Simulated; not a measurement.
**Structure relaxation of Ti4CN3**

Computed with DFT PBE, scalar-relativistic, plane waves, PAW. Cutoff 420 eV, Γ-centred k mesh, Gaussian smearing, no spin polarisation in the final step.

A relaxed cell is given with its space group left out.

```
CELL_PARAMETERS angstrom
1.50859 0.87098 9.86818
-1.50859 0.87098 9.86818
0.00000 -1.74197 9.86818
ATOMIC_POSITIONS crystal
Ti 0.62563 0.62563 0.62563
Ti 0.37437 0.37437 0.37437
Ti 0.87473 0.87473 0.87473
Ti 0.12527 0.12527 0.12527
C 0.50000 0.50000 0.50000
N 0.74888 0.74888 0.74888
N 0.00000 0.00000 0.00000
N 0.25112 0.25112 0.25112
```

Formation energies are uncorrected and refer to the elements' standard structures at the same level (N₂ as a molecule).

(1) What space group does it have?

(2) How far does it lie from the elements in energy?

(3) Is it a metal?

Results:

(1) R-3m (No. 166). Conventional cell: a = 3.017 Å, c = 29.605 Å. Around Ti on Wyckoff site c (2 atoms of the primitive cell) lie 6 N at 2.12–2.13 Å; Ti on Wyckoff site c (2 atoms of the primitive cell) has 3 C at 2.13 Å and 3 N at 2.16 Å; C has 6 Ti at 2.13 Å; N on Wyckoff site c (2 atoms of the primitive cell) is coordinated by 6 Ti at 2.13–2.16 Å.

(2) -1.51 eV/atom.

(3) Yes, bands cross the Fermi level on the 12×12×12 mesh.

The final run used a 12×12×12 mesh on its 8-atom cell and 0.10 eV smearing. The k mesh leaves about 4 meV/atom of noise in metals.

Cost: 2 runs of about 2.9 core-minutes in all, on Arm Neoverse V2 (shared hosts).